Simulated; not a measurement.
CoO: experiment and calculation

**What was measured.**

From “Disentangling orbital and spin exchange interactions for Co^2+ on a rocksalt lattice”, 2018, arxiv:1807.05012, for a powder of CoO at 300 K: lattice constant a 4.2594 ± 0.0004 Å.

The runs below are set against these values where they give the same quantity.

These are results of DFT PBEsol, scalar-relativistic, plane waves, PAW, not measurements.

Plane waves to 420 eV, a k mesh through Γ of 18×18×18 on the computed 2-atom cell and Gaussian smearing (0.10 eV); collinear spin from starting moments 2.57 0.32 μB.

Relaxed structure, symmetry kept:

```
Co O
1.0
     0.00000    2.08346    2.08346
     2.08346    0.00000    2.08346
     2.08346    2.08346    0.00000
Co O
1 1
Cartesian
  0.0000 0.0000 0.0000
  2.0835 2.0835 2.0835
```

```json
{
  "Space group": "Fm-3m (No. 225)",
  "Volume per atom": "9.04 Å³",
  "Formation energy from the elements' standard states (uncorrected)": "-0.504 eV/atom",
  "Kohn–Sham band gap": "none (metal)",
  "Density of states at the Fermi level": "3.69 states/eV per cell",
  "Löwdin character within 0.5 eV of the Fermi level": "Co 3d 87 %, O 2p 12 %",
  "Bulk modulus": "171 GPa",
  "Its pressure derivative": "2.8",
  "Bader charges (e)": "Co (1 in the cell) 1.20, O (1 in the cell) -1.20",
  "Total moment": "2.75 μB per cell",
  "Site moments (μB; atoms counted from 1 over the whole cell)": "Co (atom 1) 2.34, O (atom 2) 0.29"
}
```

Only this magnetic start was tried.

Against the measured lattice constant a of CoO, 4.2594 Å (300 K; powder; the paper above), the calculated 4.167 Å is off by -2.2 %. 2 values of this kind are on record (4.2594 to 4.261 Å); this one was drawn at random, those with a stated uncertainty first. The calculation is for 0 K without zero-point motion. The calculated magnetic order may not be the real one, and cell, gap and energy hang on it, so these differences aren't the functional's alone.

Cost: 8 of the runs behind this (inputs of 2 atoms) needed 4.8 to 40 s of wall time each (median 6.9 s), on 1 to 4 threads of Arm Neoverse V2 or Intel Xeon 6975P-C (Granite Rapids), where recorded. For example: PBEsol single point (4 runs), 6 to 7 s each on one thread; PBEsol cell relaxation, 17 s on 2 threads. The times give a sense of scale, and aren't a controlled comparison. Some hosts were shared with other jobs. The program was a development build.
